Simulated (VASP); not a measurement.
A run of VASP 6.6.1 is set up as follows.

The input INCAR:

```
ALGO = Normal ; EDIFF = 1E-6
EDIFFG = -0.04 ; ENCUT = 600
GGA = PE ; IBRION = 2
ISIF = 3 ; ISMEAR = 0
LASPH = True ; LCHARG = False
LREAL = False ; LWAVE = False
NELM = 60 ; NSW = 90
PREC = Accurate ; SIGMA = 0.1
```

File KPOINTS:

```
k-points
0
Gamma
  6 6 6
```

Contents of POSCAR:

```
Cu3Pd
1.0
    3.6719286400      0.0000000000      0.0000000000
    0.0000000000      3.6719286400      0.0000000000
    0.0000000000      0.0000000000      3.6719286400
Cu Pd
3 1
Direct
    0.0000000000      0.5000000000      0.5000000000
    0.5000000000      0.5000000000      0.0000000000
    0.5000000000      0.0000000000      0.5000000000
    0.0000000000      0.0000000000      0.0000000000
```

Potentials or basis: VASP PAW PBE potentials, release 64 (Cu, Pd).

Run with:

```sh
$ cat potpaw_PBE.64/Cu/POTCAR potpaw_PBE.64/Pd/POTCAR > POTCAR
$ mpirun -np 1 vasp_std > vasp.out
```

Task: Estimate the relaxed cell.

Result: a = 3.722 Å, b = 3.722 Å, c = 3.722 Å, α = 90.00°, β = 90.00°, γ = 90.00°.

Task: What does it give for the relaxed volume?

Result: 12.89 Å³/atom.

Task: Predict the band gap on the k mesh.

Result: None (metal or under the smearing width).

Task: What does it give for the space group after relaxing (to 0.05 Å)?

Result: Pm-3m (No. 221).

The path:
| step | energy change (eV) | largest force (eV/Å) | pressure (GPa) | volume (Å³) |
| --- | --- | --- | --- | --- |
| 1 | 0.0000 | 0.0000 | 6.64 | 49.51 |
| 2 | -0.0160 | 0.0000 | -4.32 | 53.27 |
| 3 | -0.0401 | 0.0000 | -0.04 | 51.55 |

Run time: the PBE cell relaxation behind this (4 atoms in its input) took 81 s on one MPI rank of Intel Xeon Platinum 8488C (Sapphire Rapids). The host was shared, so the time is rough.
